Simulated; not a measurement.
Run this with the Python package of the program (0.2.0) and show what comes out.

`alp_ase_relax.py`:
```python
# -*- coding: utf-8 -*-
'''ASE drives the relaxation of AlP.'''

import warnings

import dft as az
from ase import Atoms
from ase.calculators.calculator import Calculator, all_changes
from ase.optimize import LBFGS
import numpy as np


class DFT(Calculator):
    implemented_properties = ['energy', 'free_energy', 'forces']

    def calculate(self, atoms=None, properties=('energy',), system_changes=all_changes):
        super().calculate(atoms, properties, system_changes)
        bare = self.atoms.copy()
        bare.set_constraint()
        bare.set_momenta(None)
        job = (
            az.Crystal.from_ase(bare).calculation()
            .occupations(az.OccupationsMethod.FIXED)
            .functional(az.Functional.PBESOL)
            .scf(tolerance=1e-07)
            .kpoints(4, 4, 4)
            .forces()
        )
        report = job.run().report
        self.results['energy'] = self.results['free_energy'] = report['lagrangian_ev']
        self.results['forces'] = np.array(report['forces_ev_ang'])


def main():
    warnings.simplefilter('ignore')
    atoms = Atoms(
        ['Al', 'P'],
        cell=[(0.0, 2.7255, 2.7255), (2.7255, 0.0, 2.7255), (2.7255, 2.7255, 0.0)],
        scaled_positions=[
            (0.0, 0.0, 0.0),
            (0.25, 0.25, 0.25),
        ],
        pbc=True,
    )
    atoms.rattle(0.04, seed=62)
    atoms.calc = DFT()
    before = atoms.get_potential_energy(), atoms.get_volume()
    optimiser = LBFGS(atoms, logfile=None)


    def tell():
        fmax = np.linalg.norm(atoms.get_forces(), axis=1).max()
        print(f'step {optimiser.nsteps:2d}  E = {atoms.get_potential_energy():.5f} eV  fmax = {fmax:.4f}  V = {atoms.get_volume():.3f} A^3')


    optimiser.attach(tell)
    met = optimiser.run(fmax=0.02, steps=12)
    print('threshold met:', bool(met), ' energy gained:', round(before[0] - atoms.get_potential_energy(), 5), 'eV')
    print('cell lengths and angles:', np.round(atoms.cell.cellpar(), 3))
    print(np.round(atoms.get_scaled_positions(), 4))


if __name__ == '__main__':
    main()
```

Output of `python alp_ase_relax.py`:
```text
step  0  E = -1265.59999 eV  fmax = 0.8722  V = 40.492 A^3
step  1  E = -1265.61775 eV  fmax = 0.5575  V = 40.492 A^3
step  2  E = -1265.63108 eV  fmax = 0.0594  V = 40.492 A^3
step  3  E = -1265.63125 eV  fmax = 0.0090  V = 40.492 A^3
threshold met: True  energy gained: 0.03126 eV
cell lengths and angles: [ 3.854  3.854  3.854 60.    60.    60.   ]
[[0.9909 0.0134 0.9947]
 [0.241  0.2635 0.2447]]
```

Total energies depend on the potentials; only differences at equal settings carry meaning. A total without «per atom» is that of the cell as typed. The calculator gives ASE the free energy under both names; ASE's own meaning of energy is the limit of zero smearing. Energy and stress may still move on a finer k-point mesh. Of the deposited cell: the entry's cell lengths or inner coordinates differ somewhat from later room-temperature determinations. The structure is a deposited one; some such entries were measured under pressure or heat, so a shift against it needn't be the functional's error alone. Run time: 4.5 s on 1 thread of Arm Neoverse V2, on a shared host, peak memory 0.41 GiB.

(A comment or docstring line of the script was reworded after the run, the code is as it ran.)
